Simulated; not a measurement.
Crystal: KFeN.

```xyz
3
Lattice="1.5408 0.8896 5.5103 -1.5408 0.8896 5.5103 0.0000 -1.7792 5.5103" Properties=species:S:1:pos:R:3 pbc="T T T"
Fe    0.0000    0.0000    8.8575
K     0.0000    0.0000    0.4790
N     0.0000    0.0000    3.7568
```

The cell comes from a database or a generator and needn't be the stable form of this composition.

Program: an electronic-structure code. Alike in all runs: task band structure; level PBE+U; potentials or basis built-in PAW; spin collinear, ferromagnetic start; cell as given; k mesh 10 × 10 × 10; cutoff (eV) 420; smearing fermi-dirac 0.05 eV.

Question: Order these runs on this cell by their pressure, lowest first.
A. U Fe d U = 6 eV
B. U Fe d U = 8 eV
C. U Fe d U = 5 eV
D. U Fe d U = 4 eV
E. U Fe d U = 2 eV

Answer: E (14.5 GPa), D (17.6 GPa), C (20.6 GPa), A (24.9 GPa), B (31.1 GPa).

Caveats: the magnetic or orbital state may not be the lowest; a cell with one magnetic atom can't hold antiferromagnetic order, which such compounds often take; the pressure on the cell as given is tens of GPa (some runs).

Timing: 5 timed runs behind this (PBE+U band structure; inputs of 3 atoms) needed 21 s to 3.2 min of wall time each (median 59 s), on 2 threads of Intel Xeon Platinum 8375C (Ice Lake). The hosts were shared, and the program was a development build.
